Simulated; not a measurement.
**Epitaxial strain in VH2: moduli and critical thickness**

Method: DFT r2SCAN, scalar-relativistic, plane waves, PAW. Run with 500 eV cutoff, 12×12×8 k-mesh, Gaussian smearing of 0.10 eV, no spin polarisation.

Starting point, cell and atoms relaxed:

```yaml
crystal:
  lattice:
    - [2.09375, 2.09375, 0.00000]
    - [-2.09375, 2.09375, 0.00000]
    - [0.00000, 0.00000, 4.18751]
  atoms:
    - { symbol: V, position: [0.00000, 0.00000, 0.00000] }
    - { symbol: V, position: [0.50000, 0.50000, 0.50000] }
    - { symbol: H, position: [0.00000, 0.50000, 0.75000] }
    - { symbol: H, position: [0.50000, 0.00000, 0.75000] }
    - { symbol: H, position: [0.50000, 0.00000, 0.25000] }
    - { symbol: H, position: [0.00000, 0.50000, 0.25000] }
```

The a-b plane is strained alike in both directions, as on a substrate, while c and the atoms relax within the symmetry that the strain leaves. Stress is positive in compression; energies are free energies at the smearing used, per atom. In a metal the modulus and the response of c depend on the k mesh and the smearing, and in simple metals such as Al they can be off by tens of per cent.

```
strain (%) c (Å)  σ in plane (GPa)  ΔE (meV/atom)
      -3.0  4.2922             10.85          12.23
      -2.0  4.2550              7.15           5.40
      -1.0  4.2203              3.52           1.34
      +0.0  4.1875              0.02           0.00
      +1.0  4.1552             -3.27           1.26
      +2.0  4.1226             -6.33           4.95
      +3.0  4.0904             -9.21          10.92
```

Task: Get the biaxial modulus twice, from the stresses and from the energies of the innermost pair.

Result: From stress: M = −Δσ/Δε = (3.52 − (-3.27)) / 0.020 = 340 GPa. Two in-plane directions each store σε/2, so the energy density is Mε²: M = (mean ΔE)/(V ε²) = 1.30 meV / (6.119 Å³ × 0.010²) × 0.16022 GPa Å³/meV = 340 GPa. The two agree.

Task: How well does Mε², with M from the stresses, predict the outermost points?

Result: 11.7 meV predicted against 12.2 computed at -3.0 %; 11.7 meV predicted against 10.9 computed at +3.0 %. The departures hold terms beyond second order and the noise of the energies.

Task: How does c respond, and up to what thickness can a film with 1 % or 2 % misfit stay coherent on a thick substrate?

Result: c answers with ε_c = −0.78 ε. In an isotropic solid that ratio is 2ν/(1 − ν), so ν = r/(2 + r) = 0.28. A film of thickness h stores Mε²h per area, 34.0 mJ/m² per nm at 1 %. The Matthews–Blakeslee balance for pure edge misfit dislocations, h = b/(8πf(1 + ν)) × (ln(h/b) + 1), with b taken as the in-plane vector a = 2.96 Å, solved by iteration, gives 3.1 nm at f = 1 % and 1.0 nm at 2 %. This is an isotropic estimate in which the moduli cancel; the real Burgers vector, glide system, anisotropy and slow kinetics can shift it by a factor of a few, mostly upward.

Cost: 7 runs of about 5 core-minutes in all, on Arm Neoverse V2 (shared hosts).